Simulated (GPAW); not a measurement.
Ga: relaxation of cell and atoms with PBEsol+D3

Ga:

```xyz
4
Lattice="3.8170 -2.3266 0.0000 3.8170 2.3266 0.0000 0.0000 0.0000 4.4883" Properties=species:S:1:pos:R:3 pbc="T T T"
Ga    2.5773   -1.5260    1.1221
Ga    2.5773    1.5260    3.3662
Ga    5.0566    1.5260    3.3662
Ga    5.0566   -1.5260    1.1221
```

This isn't the form of Ga at room conditions, which is orthorhombic.

```yaml
Program: GPAW 26.7.0
Task: relaxation of cell and atoms
Functional: PBEsol
Dispersion: D3
Potentials_or_basis: PAW data sets generated in the run's folder for this functional
Cutoff: 600 eV
Basis: pw
k_mesh: 6 × 6 × 5
Occupations: fermi-dirac, width 0.05 eV
Spin: no spin polarisation
Maxiter: 150
Optimizer: BFGS
Fmax: 0.02 eV/Å
Max_steps: 60
Convergence: density=1e-05 forces=0.0001
```

```yaml
Relaxed_volume: 19.61 Å³/atom
Relaxed_cell: a = 4.459 Å, b = 4.459 Å, c = 4.514 Å, α = 90.00°, β = 90.00°, γ = 60.93°
Space_group_after_relaxing_to_0.05_Å: Cmcm (No. 63)
Energy_gained_by_relaxing: 3.8 meV/atom
Ionic_steps: 9
Pressure_after_relaxing: 0.0 GPa
Largest_force_after_relaxing: 0.013 eV/Å
Band_gap_on_the_k_mesh: none (metal or under the smearing width)
Dispersion_energy_per_atom: -0.150 eV
```

Forces on the atoms (eV/Å):
```
Ga   0.010  0.008  0.000
Ga   0.010 -0.008  0.000
Ga  -0.010 -0.008  0.000
Ga  -0.010  0.008  0.000
```

Stress tensor (GPa, compression positive):
```
 0.00  0.00  0.00
 0.00  0.02  0.00
 0.00  0.00 -0.12
```

The path:
| step | energy change (eV) | largest force (eV/Å) | pressure (GPa) | volume (Å³) |
| --- | --- | --- | --- | --- |
| 1 | 0.0000 | 0.0324 | -0.64 | 79.72 |
| 2 | -0.0006 | 0.0316 | -0.60 | 79.65 |
| 3 | -0.0075 | 0.0942 | 0.46 | 78.17 |
| 4 | -0.0082 | 0.0797 | 0.46 | 78.16 |
| 5 | -0.0119 | 0.0663 | 0.53 | 77.94 |
| 6 | -0.0124 | 0.0588 | 0.46 | 78.01 |
| 7 | -0.0152 | 0.0102 | -0.02 | 78.42 |
| 8 | -0.0152 | 0.0103 | -0.02 | 78.43 |
| 9 | -0.0153 | 0.0125 | -0.03 | 78.43 |

Final structure:
```
CELL_PARAMETERS angstrom
3.84300 -2.26055 0.00000
3.84300 2.26055 0.00000
0.00000 0.00000 4.51432
ATOMIC_POSITIONS crystal
Ga 0.66061 0.01825 0.25000
Ga 0.01825 0.66061 0.75000
Ga 0.33939 0.98175 0.75000
Ga 0.98175 0.33939 0.25000
```

Levels at points of the mesh, in eV from the Fermi level:
```csv
k point,band 4,band 5,band 6,band 7,band 8,band 9
"(0.00, 0.00, 0.00)",-2.40,-2.02,-1.29,0.62,0.97,2.23
"(0.50, 0.00, 0.00)",-3.32,-1.41,-0.51,-0.47,-0.31,3.50
"(0.50, 0.50, 0.00)",-2.95,-2.01,-2.00,0.32,1.01,3.41
```

Run time: 5 min on 1 thread of Arm Neoverse V1, with other jobs on the host, peak memory 0.42 GiB.

Caveat: the real-space grid changes only in steps as the cell moves; pairwise dispersion overbinds metals, which lowers pressure and volume.
